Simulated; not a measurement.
Free-standing chains of the atoms of W, named by their start (strip: triangular double chain, ladder: square double chain); atoms and period are relaxed, and energies count from relaxed bulk W (Im-3m, 16.13 Å³/atom, gap on the mesh 0.00 eV).

Theory: DFT PBE, scalar-relativistic, plane waves, PAW.

Settings: cutoff 420 eV, Γ-centred mesh 1×1×26 on the computed 1-atom cell, Gaussian smearing of 0.05 eV; collinear spin from starting moments 1.5 μB.

Start (linear chain):

```
CELL_PARAMETERS angstrom
9.00000 0.00000 0.00000
0.00000 9.30000 0.00000
0.00000 0.00000 2.48134
ATOMIC_POSITIONS crystal
W 0.50000 0.50000 0.00000
```

Relax it.

The free energy falls by 273 meV/atom.

* excess energy (eV per host atom): 5.724
* period (Å): 2.282
* gap on the mesh (eV): 0
* highest filled level or Fermi level under vacuum (eV): 4.75
* size of the moment (μB per cell): 0.15

Relaxed structure:
```yaml
crystal:
  lattice:
    - [9.00000, 0.00000, 0.00000]
    - [0.00000, 9.30000, 0.00000]
    - [0.00000, 0.00000, 2.28219]
  atoms:
    - { symbol: W, position: [0.50000, 0.50000, 0.00000] }
```

Spin-orbit coupling is left out, which matters for the bands of heavy elements.

Each run keeps its start's symmetry and one magnetic start, so lower states can exist.

The run took 110 s on 2 threads of Intel(R) Xeon(R) Processor @ 2.50GHz (Skylake/Cascade Lake), with other jobs on the host, peak memory 0.48 GiB.